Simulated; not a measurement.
**TaNi3 under changes of volume**

One of the cells (12.259 Å³/atom); the others are scaled copies at fixed shape and fractional positions:

```xyz
4
Lattice="-1.8135 1.8135 3.7275 1.8135 -1.8135 3.7275 1.8135 1.8135 -3.7275" Properties=species:S:1:pos:R:3 pbc="T T T"
Ta    0.0000    0.0000    0.0000
Ni    0.0000    0.0000    3.7275
Ni    1.8135    0.0000    1.8638
Ni    0.0000    1.8135    1.8638
```

* Program: an electronic-structure code
* Functional: LDA
* Potentials or basis: built-in PAW
* Cutoff: 420 eV (not typed: the program's choice for these potentials)
* k mesh: 10 × 10 × 10
* Occupations: fermi-dirac, width 0.05 eV
* Spin: collinear spin, ferromagnetic start
* Starting moments: [0.0, 1.0, 1.0, 1.0] μB

```tsv
volume (Å³/atom)	energy over the lowest point (meV/atom)	pressure (GPa)
11.523	0.00	0.9
11.769	2.80	-4.5
12.014	13.42	-9.3
12.259	30.98	-13.6
12.504	54.73	-17.4
12.749	83.96	-20.7
12.994	?	?
```

What does the run at 12.994 Å³/atom give?

Energy over the lowest point 118.07 meV/atom; pressure -23.7 GPa.

Worked out: A Birch-Murnaghan fit of order 3 (a polynomial in V^(-2/3)) to the other rows has its minimum at 11.56 Å³/atom with B0 = V·E''(V) = 266 GPa and B' = 4.6 at fixed shape and positions, which overstates the stiffness. It gives 118.08 meV/atom at 12.994 Å³/atom, against the run's 118.07, and -dE/dV = -23.8 GPa, against -23.7.

Energies are extrapolated to zero smearing.

Caveats: the PAW data sets come from PBE, with cores solved anew for the run's functional, which leaves a small shift of forces and pressure; the starting moments weren't kept.

Run times: 7 timed runs behind this (LDA single point; inputs of 4 atoms) needed 15 to 21 s of wall time each (median 17 s), on 2 threads of Arm Neoverse V2. Launch command: `dft run input.yaml --threads 2 --pin off --max-ram 5632MiB --backend cpu --events-out ev --progress --plain --runs-dir out`. The hosts were shared, so the times are rough. The program was a development build.
